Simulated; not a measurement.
Space group P4/mmm (No. 123). a = 3.025 Å, b = 3.025 Å, c = 3.382 Å, α = 90.00°, β = 90.00°, γ = 90.00°
```
atom site symmetry x y z
  Nb    1a     4/mmm  0.0000  0.0000  0.0000
  Ru    1d     4/mmm  0.5000  0.5000  0.5000
```

Equation of state of this NbRu structure (not necessarily the ground state), with shape and atoms relaxed at each volume where symmetry leaves them free. It has no gap at any of these volumes. Computed with DFT PBEsol, scalar-relativistic, plane waves, PAW.

Cutoff 420 eV; k points 14×14×12 on the computed 2-atom cell (Γ-centred); Gaussian smearing, width 0.10 eV; no spin polarisation.

```
V (Å³/atom) E − E(largest V) (meV/atom) P (GPa)
     14.551                         9.30    18.00
     15.015                       -28.49     8.30
     15.479                       -40.19    -0.01
     15.944                       -29.60    -7.10
     16.408                         0.00   -13.15
```

Task: Fit a third-order Birch–Murnaghan equation to E(V).

Result: V0 = 15.48 Å³/atom, B0 = 256 GPa, B0' = 4.3.

Wall time of the runs with 2 atoms in the input, where recorded: PBEsol fixed-volume relaxation (7 runs), 18 to 24 s each on one thread of Arm Neoverse V1; PBEsol cell relaxation, 37 s on one thread of Arm Neoverse V2. This isn't a like-for-like benchmark. The hosts were shared, so the times are rough. The program was a development build.
